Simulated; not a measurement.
## Cr₃B₄: computed properties

All numbers below come from an electronic-structure code, DFT PBE, scalar-relativistic, plane waves, PAW.

Cutoff 420 eV; k points 18×18×18 on the computed 7-atom cell (Γ-centred); Gaussian smearing, width 0.10 eV; no spin polarisation.

The structure is relaxed at this level of theory with its symmetry kept, and needn't be the ground state of this composition.

Space group Immm (No. 71), orthorhombic, a = 2.918 Å, b = 2.938 Å, c = 13.018 Å. Cr on a site of symmetry mm2 is surrounded by 7 B at 2.13–2.27 Å; around Cr on a site of symmetry mmm lie 12 B at 2.24–2.33 Å; B on its first site has 2 B at 1.75 Å and 7 Cr at 2.15–2.33 Å; around B on its second site lie 3 B at 1.73–1.75 Å and 6 Cr at 2.13–2.24 Å.

| Item | Value |
| --- | --- |
| Volume per atom | 7.97 Å³ |
| Formation energy from the elements' standard states (uncorrected) | -0.463 eV/atom |
| Kohn–Sham band gap | none (metal) |
| Density of states at the Fermi level | 4.7 states/eV per cell |
| Orbital (Löwdin) character within 0.5 eV of the Fermi level | Cr 3d 92 %, B 2p 7 % |
| Bulk modulus | 297 GPa |
| Its pressure derivative | 4.1 |
| Bader charge by site (e) | Cr (2 in the cell) 0.78, Cr (1 in the cell) 1.00, B (2 in the cell) -0.68, B (2 in the cell) -0.60 |

A magnetic start lost its moments in a first run, so spin was left out; other magnetic orders weren't tried.

It was relaxed from a cell as deposited in COD. Löwdin shares on free-atom orbitals overweight diffuse shells.

Wall-clock times with 7 atoms in the input, where recorded: PBE single point (2 runs), 44 s to 1.8 min each; PBE cell relaxation, 2.3 min. They ran on 4 threads of AMD EPYC 7R43 (Zen 3). Launch command: `dft run input.yaml --threads 4 --pin off --max-ram 8192MiB --backend cpu --events-out ev --progress --plain --runs-dir out`. Each time covers all that its run computed. The hosts were shared, and the program was a development build.
